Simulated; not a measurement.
# LiC: a line through a two-coordinate scan

The task here is to estimate one member of a computed series from the others.

Method: DFT PBEsol, scalar-relativistic, plane waves, PAW.

16 further runs of the same task are left out: 16 set aside as unsound or not needed.

## The system as given

It takes space group Immm (No. 71, orthorhombic). Conventional cell: a = 3.573 Å, b = 4.805 Å, c = 5.305 Å, α = 90.00°, β = 90.00°, γ = 90.00°. Li (site symmetry mm2) has 6 C at 2.18 to 2.35 Å as nearest neighbours. C (site symmetry m2m) has 1 C at 1.26 Å as nearest neighbours.

Coordinates:

```cif
data_structure
_symmetry_space_group_name_H-M 'P 1'
_symmetry_Int_Tables_number 1
_cell_length_a 4.0000
_cell_length_b 4.0000
_cell_length_c 4.0000
_cell_angle_alpha 126.938
_cell_angle_beta 106.172
_cell_angle_gamma 96.923
_cell_volume 45.54
loop_
_atom_site_label
_atom_site_type_symbol
_atom_site_fract_x
_atom_site_fract_y
_atom_site_fract_z
_atom_site_occupancy
Li1 Li 0.73856 0.23856 0.50000 1
Li2 Li 0.26144 0.76144 0.50000 1
C1 C 0.13078 0.00000 0.13078 1
C2 C 0.86922 0.00000 0.86922 1
```

This cell was relaxed beforehand with the same method: volume 11.39 Å³/atom, gap on the mesh 3.16 eV.

## The scan

Atoms count from 1 in the order of the input.

The energy is mapped over a free internal coordinate and the cell.

- shift of C3 along [0 1 0], its symmetry partners moved as symmetry demands (measured in the relaxed cell): 7 values from −0.15 to 0.15 Å
- volume per atom at fixed shape: 7 values from 9.79 to 12.98 Å³

Nothing else is relaxed (all other coordinates fixed). Energies count from the relaxed crystal. Points are written as (first, second).

Set-up of the first run:

input.yaml reads:

```yaml
crystal:
  lattice:
    - [-1.6991296369, 2.2846762565, 2.5224363799]
    - [1.6991296369, -2.2846762565, 2.5224363799]
    - [1.6991296369, 2.2846762565, -2.5224363799]
  atoms:
    - { symbol: Li, position: [0.7385573438, 0.2385573438, 0.5] }
    - { symbol: Li, position: [0.2614426562, 0.7614426562, 0.5] }
    - { symbol: C, position: [0.151592587, 0.0, 0.151592587] }
    - { symbol: C, position: [0.848407413, 0.0, 0.848407413] }
basis:
  ecutwfc: 520.0
kpoints:
  mp_grid: { grid: [8, 8, 8] }
hamiltonian:
  xc: pbesol
  pseudopotentials: { kind: paw }
scf:
  occupations: { method: gaussian, width: 0.05 }
output:
  forces: true
  stress: true
  eigenvalues: true
```

Command:

```sh
dft run input.yaml --threads 1 --pin off --max-ram 2048MiB --backend cpu --events-out ev --progress --plain --runs-dir out
```

Among the steps run: Grid point (0.10 Å, 9.79 Å³); Grid point (0.10 Å, 10.32 Å³); Grid point (0.10 Å, 11.39 Å³); Point (0.10 Å, 11.92 Å³); Grid point (0.10 Å, 12.45 Å³); The run at (0.10 Å, 12.98 Å³).

One table of the session follows, with a row left open; its other results are not shown here.

```
volume per atom at fixed shape (Å³)  energy (meV/atom)  slope (meV/atom per Å³)  pressure (GPa)  band gap on the k-mesh (eV)  largest force on an atom (eV/Å)
                               9.79                192                       14            −2.2                        1.705                             7.71
                              10.32                  ?                        ?               ?                            ?                                ?
                              10.86                234                       61            −9.8                        1.672                             8.61
                              11.39                271                       77           −12.4                        1.652                             8.91
                              11.92                315                       90           −14.4                        1.630                             9.14
                              12.45                366                       99           −15.9                        1.607                             9.31
                              12.98                420                      106           −17.0                        1.584                             9.43
```

Q: Estimate the row for volume per atom at fixed shape (Å³) = 10.32 from the others.

Worked estimate for «energy (meV/atom)». A straight line through the neighbours (9.79, 192) and (10.86, 234) gives 192 + (234 − 192) × (10.32 − 9.79) / (10.86 − 9.79) = 213; a parabola fitted to 3 rows on both sides gives 207.

As computed: energy (meV/atom): 206; slope (meV/atom per Å³): 41; pressure (GPa): −6.5; band gap on the k-mesh (eV): 1.690; largest force on an atom (eV/Å): 8.22. In «energy (meV/atom)» the line misses by +7 and the parabola by +1.

Energies count from the relaxed crystal. Rows without a step come from runs not printed here or follow by symmetry. Slopes come from the forces (and the stress, where the cell changes), not from differences of energies.

What this shows: The energy is lowest at the end of the line, 9.79 Å³, so the minimum along this coordinate may lie outside the range. The highest point computed, at 12.98 Å³, lies 228 meV/atom above the lowest.

Time and hardware: 8 timed runs behind this (inputs of 4 atoms) took 6.3 s to 6 min of wall time each (median 7 s), on one thread of Arm Neoverse N1. For example: PBEsol single point (6 runs), 6.3 to 9.7 s each; PBEsol cell relaxation, 32 s. This isn't a like-for-like benchmark. The hosts were shared with other jobs. The program was a development build.
